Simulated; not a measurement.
Input and command of a calculation (plane waves; scalar-relativistic PAW potentials unless the input names others):

```yaml
crystal:
  lattice:
    - [4.3329230482, 0.0, 0.0]
    - [0.0, -4.3329230482, 0.0]
    - [0.0, 0.0, -4.3329230482]
  atoms:
    - { symbol: Ti, position: [0.0307644513, 1.0, 1.0], spin: 2.0 }
    - { symbol: Ti, position: [0.5, 0.5, 1.0] }
    - { symbol: Ti, position: [0.5, 1.0, 0.5] }
    - { symbol: Ti, position: [0.0, 0.5, 0.5] }
    - { symbol: C, position: [0.5, 0.0, 0.0] }
    - { symbol: C, position: [0.0, 0.5, 0.0] }
    - { symbol: C, position: [0.0, 0.0, 0.5] }
    - { symbol: C, position: [0.5, 0.5, 0.5] }
basis:
  ecutwfc: 420
kpoints:
  mp_grid: { grid: [14, 14, 14] }
hamiltonian:
  xc: pbe
scf:
  occupations: { method: gaussian, width: 0.15 }
  max_iter: 75
output:
  forces: true
  eigenvalues: true
  stress: true
```

```bash
dft run input.yaml --threads 1 --pin off --max-ram 2560MiB --backend cpu --events-out ev --progress --plain --runs-dir out
```

Task: What is wrong with this input?

Result: The program refuses it, because of a moment without spin polarisation (crystal.atoms[0].spin: not typed → 2.0). Without that key it is accepted.

Abridged log:
```
Error: inconsistent input (magnetization.spin_polarized): false but per-atom `spin:`, `per_species`, `initial_magnetization`, `magnetic_field`, or `spin_locking` is set
```